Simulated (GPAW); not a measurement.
Runs of GPAW 26.7.0 on InPd. Symmetry: Pm-3m, No. 221, cubic system. The conventional cell has a = 3.272 Å, b = 3.272 Å, c = 3.272 Å, α = 90.00°, β = 90.00°, γ = 90.00°. In (site symmetry m-3m) is surrounded by 8 Pd at 2.83 Å. Around Pd (site symmetry m-3m) lie 8 In at 2.83 Å. The cell comes from a database or a generator and needn't be the stable form of this composition.

| task | level | potentials or basis | spin | cell | k mesh | band path | band points | spin axis theta (degrees) | spin axis phi (degrees) | eigensolver | gap on the mesh (eV) | pressure (GPa) | relaxed volume (Å³/atom) |
| --- | --- | --- | --- | --- | --- | --- | --- | --- | --- | --- | --- | --- | --- |
| band structure | r2SCAN | GPAW PAW data sets (gpaw-data 1.2.1), pw | SOC, no magnetisation | as given | 6 × 6 × 6 | GXMGRX,MR | 80 | 90 | 0 | - | - | 0.0 | - |
| relaxation of cell and atoms | BLYP | PAW data sets generated in the run's folder for this functional, pw | off | relaxed | 8 × 8 × 8 | - | - | - | - | davidson | none | 0.1 | 19.46 |
| relaxation of cell and atoms | PBEsol+D3(BJ) | PAW data sets generated in the run's folder for this functional, pw | off | relaxed | 8 × 8 × 8 | - | - | - | - | - | none | -0.1 | 16.49 |
| band structure | r2SCAN | GPAW PAW data sets (gpaw-data 1.2.1), pw | off | as given | 8 × 8 × 8 | GXMGRX,MR | 100 | - | - | - | - | (a) | - |

Alike in all rows: cutoff (eV) 600; smearing fermi-dirac 0.05 eV.

Q: Fill in the values left out.

A: (a) -0.2.

Caveats: the PAW data sets were made with another functional, which shifts forces and pressure a little (some runs); the real-space grid changes only in steps as the cell moves (some runs); spin-orbit coupling was added after a scalar SCF, so levels and gaps hold it while energy, forces, pressure and moments don't (some runs); this program's spin-orbit splittings come out too wide for heavy elements (some runs); pairwise dispersion overbinds metals, which lowers pressure and volume (some runs); spin-orbit coupling is left out, which moves the levels of the heavy elements (some runs).

A k mesh can miss the band edges, and rows without SOC leave out spin-orbit coupling on In, Pd.

A gap of «none» marks a metal or a gap under the smearing width.

Runs at the PBE level aren't shown here.

Wall times with 2 atoms in the input: PBEsol+D3(BJ) cell relaxation, 53 s; BLYP cell relaxation, 54 s; r2SCAN band structure (2 runs), 72 to 98 s each. They ran on one thread of Arm Neoverse V2. Each time covers all that its run computed. The hosts were shared, so the times are rough.
